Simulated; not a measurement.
A first try at a check of forces and pressure against finite differences of SnTe (distorted cell), using the program's Python interface.

Run as a notebook:

**Cell 1**
```python
import dft as az
import numpy as np
```

**Cell 2**
```python
vectors0 = np.array([
    [-0.09656, 3.66609, 3.56511],
    [3.40246, 0.0587, 3.40985],
    [3.57452, 3.68289, -0.11336],
])
sites = [
    ("Sn", (0.99376, 0.00981, 0.99788)),
    ("Te", (0.75345, 0.75354, 0.74721)),
]
```

**Cell 3**
```python
def make_crystal(cell):
    crystal = az.Crystal(lattice=az.Lattice.of(cell))
    for symbol, position in sites:
        crystal = crystal.atom(symbol, position)
    return crystal
```

**Cell 4**
```python
def solve(crystal):
    return (
        crystal.calculation()
        .occupations(az.OccupationsMethod.FIXED)
        .functional(az.Functional.PBESOL)
        .basis(540, xc_grid=2)
        .kpoints(4, 4, 4)
        .scf(tolerance=1e-09)
        .forces()
        .stress()
        .run(threads=1)
    ).report
```

**Cell 5**
```python
centre = solve(make_crystal(vectors0))
start = make_crystal(vectors0)
# move one atom both ways along a Cartesian axis
print(f"force on atom 0 along y: analytic {centre['forces_ev_ang'][0][1]:.4f} eV/A")
for h in (0.005, 0.02):
    shift = np.eye(3)[1] * h @ np.linalg.inv(vectors0)
    plus, minus = (solve(start.move(0, to=np.array(sites[0][1]) + sign * shift))["lagrangian_ev"] for sign in (1, -1))
    print(f"  step {h} A: numerical {-(plus - minus) / (2 * h):.4f} eV/A")
# P = -dF/dV; the difference feels the change of the plane-wave count with the cell
volume = abs(np.linalg.det(vectors0))
larger, smaller = (solve(make_crystal(vectors0 * (1 + sign * 0.005) ** (1 / 3)))["lagrangian_ev"] for sign in (1, -1))
numerical = -(larger - smaller) / (0.01 * volume) * 160.21766
print(f"pressure: analytic {np.trace(centre['stress_gpa']) / 3:.3f}, numerical {numerical:.3f} GPa")
```
Output:
```text
DeckWarning: output.stress: scf.convergence.dr2_threshold = 1e-9 eV is looser than the 2e-10 eV advised for a printed stress (1e-10 eV for each atom of the cell: 2). What an SCF threshold leaves in a stress goes as its square root, and in the free energy as the threshold itself, and one threshold admits the most on a small cell: of the crystals measured, under no hybrid functional and no lock of [...]
RunWarning: iter 1: σ=0 fill of 15 bands saw a band overlap (occupied 5.2002 eV > unoccupied 5.1665 eV) — on an unconverged iterate often a transient of an unconverged empty band; one that stands at the close is told there (band_overlap_at_count); if the run fails to converge, the spectrum is likely genuinely metallic at σ=0 — use a smearing of finite width or the tetrahedron method (which not [...]
RunWarning: the bands overlap at the fill by count (15 filled at each k-point of a channel): the highest filled level, 5.225804 eV at k-index 32, stands 0.0665 eV over the lowest empty one, 5.159307 eV at k-index 9, so that a fill of the lowest levels lies lower and no gap is reported. A metal, or a carrier in a host's bands, wants a smearing of finite width or the tetrahedron method [...]
force on atom 0 along y: analytic 0.3346 eV/A
  step 0.005 A: numerical 0.3346 eV/A
  step 0.02 A: numerical 0.3345 eV/A
pressure: analytic -0.582, numerical -0.582 GPa
```

The session ran to its end, but the result can't be trusted. Why?

The fault: fixed occupations, though the bands overlap at this level of theory. Mended:

```diff
--- before
+++ after
@@
         crystal.calculation()
-        .occupations(az.OccupationsMethod.FIXED)
+        .occupations("fermi_dirac", width=0.05)
         .functional(az.Functional.PBESOL)
```

Notebook, run cell by cell (the value of a cell's last expression is shown):

(earlier cells as before)

In [4]:
```python
def solve(crystal):
    return (
        crystal.calculation()
        .occupations("fermi_dirac", width=0.05)
        .functional(az.Functional.PBESOL)
        .basis(540, xc_grid=2)
        .kpoints(4, 4, 4)
        .scf(tolerance=1e-09)
        .forces()
        .stress()
        .run(threads=1)
    ).report
```

In [5]:
```python
centre = solve(make_crystal(vectors0))
start = make_crystal(vectors0)
# move one atom both ways along a Cartesian axis
print(f"force on atom 0 along y: analytic {centre['forces_ev_ang'][0][1]:.4f} eV/A")
for h in (0.005, 0.02):
    shift = np.eye(3)[1] * h @ np.linalg.inv(vectors0)
    plus, minus = (solve(start.move(0, to=np.array(sites[0][1]) + sign * shift))["lagrangian_ev"] for sign in (1, -1))
    print(f"  step {h} A: numerical {-(plus - minus) / (2 * h):.4f} eV/A")
# P = -dF/dV; the difference feels the change of the plane-wave count with the cell
volume = abs(np.linalg.det(vectors0))
larger, smaller = (solve(make_crystal(vectors0 * (1 + sign * 0.005) ** (1 / 3)))["lagrangian_ev"] for sign in (1, -1))
numerical = -(larger - smaller) / (0.01 * volume) * 160.21766
print(f"pressure: analytic {np.trace(centre['stress_gpa']) / 3:.3f}, numerical {numerical:.3f} GPa")
```
```text
DeckWarning: output.stress: scf.convergence.dr2_threshold = 1e-9 eV is looser than the 2e-10 eV advised for a printed stress (1e-10 eV for each atom of the cell: 2). What an SCF threshold leaves in a stress goes as its square root, and in the free energy as the threshold itself, and one threshold admits the most on a small cell: of the crystals measured, under no hybrid functional and no lock of [...]
force on atom 0 along y: analytic 0.3150 eV/A
  step 0.005 A: numerical 0.3150 eV/A
  step 0.02 A: numerical 0.3152 eV/A
pressure: analytic -0.907, numerical -0.906 GPa
```

Caveats:
- For a metal this k-point mesh is coarse: on a finer one energies can move by several to tens of meV an atom and pressures by half a GPa or more, differences at one mesh by less.
- Pressure is positive in compression.
- The cell is a database structure, distorted on purpose.
- Warnings are shown shortened and without file and line.
- The central difference errs as the square of the step, so the shorter step is the fairer test; what remains comes from the finite grid and the SCF threshold.
- Run time: 24 s on 1 thread of AMD EPYC 9R45 96-Core Processor (Zen 5) (shared host), peak memory 0.49 GiB.
